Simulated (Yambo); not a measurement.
A run of Yambo 5.3.0 is set up as follows.

Contents of bse4.in:

```
optics
bse
bss
rim_cut
tddft
RandQpts= 1000000
RandGvec= 50 RL
BSKmod= "ALDA"
BSEmod= "retarded"
BSSmod= "d"
% BSEQptR
 1 | 1 |
%
% BSEBands
 10 | 18 |
%
BSENGexx= 10 Ry
BSENGfxc= 5 Ry
% BEnRange
 0 | 20 | eV
%
% BDmRange
 0.2 | 0.2 | eV
%
BEnSteps= 150
% BLongDir
 1 | 1 | 1 |
%
BSEprop= "abs"
WRbsWF
```

File scf.in:

```
&CONTROL
  calculation = 'scf'
  prefix = 'pwscf'
  outdir = './tmp'
  pseudo_dir = './pseudo'
/
&SYSTEM
  ibrav = 0
  nat = 2
  ntyp = 2
  ecutwfc = 60
  nbnd = 20
  occupations = 'smearing'
  smearing = 'fd'
  degauss = 0.00367493
  force_symmorphic = .true.
/
&ELECTRONS
  conv_thr = 4d-10
  electron_maxstep = 120
  mixing_beta = 0.5
/
ATOMIC_SPECIES
Hg   200.5920 Hg.upf
S     32.0600 S.upf
CELL_PARAMETERS bohr
   0.0000000000    5.5290551817    5.5290551817
   5.5290551817    0.0000000000    5.5290551817
   5.5290551817    5.5290551817    0.0000000000
ATOMIC_POSITIONS bohr
Hg     0.0000000000    0.0000000000    0.0000000000
S      8.2935827726    8.2935827726    8.2935827726
K_POINTS automatic
8 8 8 0 0 0
```

Contents of nscf.in:

```
&CONTROL
  calculation = 'nscf'
  prefix = 'pwscf'
  outdir = './tmp'
  pseudo_dir = './pseudo'
/
&SYSTEM
  ibrav = 0
  nat = 2
  ntyp = 2
  ecutwfc = 60
  nbnd = 63
  occupations = 'smearing'
  smearing = 'fd'
  degauss = 0.00367493
  force_symmorphic = .true.
/
&ELECTRONS
  conv_thr = 1d-08
  diago_full_acc = .true.
  diago_thr_init = 1d-06
/
ATOMIC_SPECIES
Hg   200.5920 Hg.upf
S     32.0600 S.upf
CELL_PARAMETERS bohr
   0.0000000000    5.5290551817    5.5290551817
   5.5290551817    0.0000000000    5.5290551817
   5.5290551817    5.5290551817    0.0000000000
ATOMIC_POSITIONS bohr
Hg     0.0000000000    0.0000000000    0.0000000000
S      8.2935827726    8.2935827726    8.2935827726
K_POINTS automatic
6 6 6 0 0 0
```

Potentials or basis: PseudoDojo 0.4.1 SR LDA standard.

Command:

```sh
$ OMP_NUM_THREADS=1 pw.x -in scf.in > scf.out
$ OMP_NUM_THREADS=1 pw.x -in nscf.in > nscf.out
$ cd tmp/pwscf.save; p2y; mv SAVE ../..; cd ../..
$ OMP_NUM_THREADS=1 yambo
$ mkdir -p bse4; ln -s $PWD/g0w00/ndb.RIM bse4/
$ OMP_NUM_THREADS=1 yambo -F bse4.in -J bse4 -C bse4_out
$ OMP_NUM_THREADS=1 ypp -J bse4 -C bse4_out -e s -b 1
```

(1) What does it give for the band gap on the k mesh, mean-field level?

## Answers

(1) none (metal or under the smearing width).

Caveat: the ground state has no gap, which makes the many-body step unreliable.

The Yambo run behind this (2 atoms in its input) took 4 min (wall time) on one thread of Arm Neoverse V1. The host was shared, so the time is rough. The ground-state run before it isn't counted.
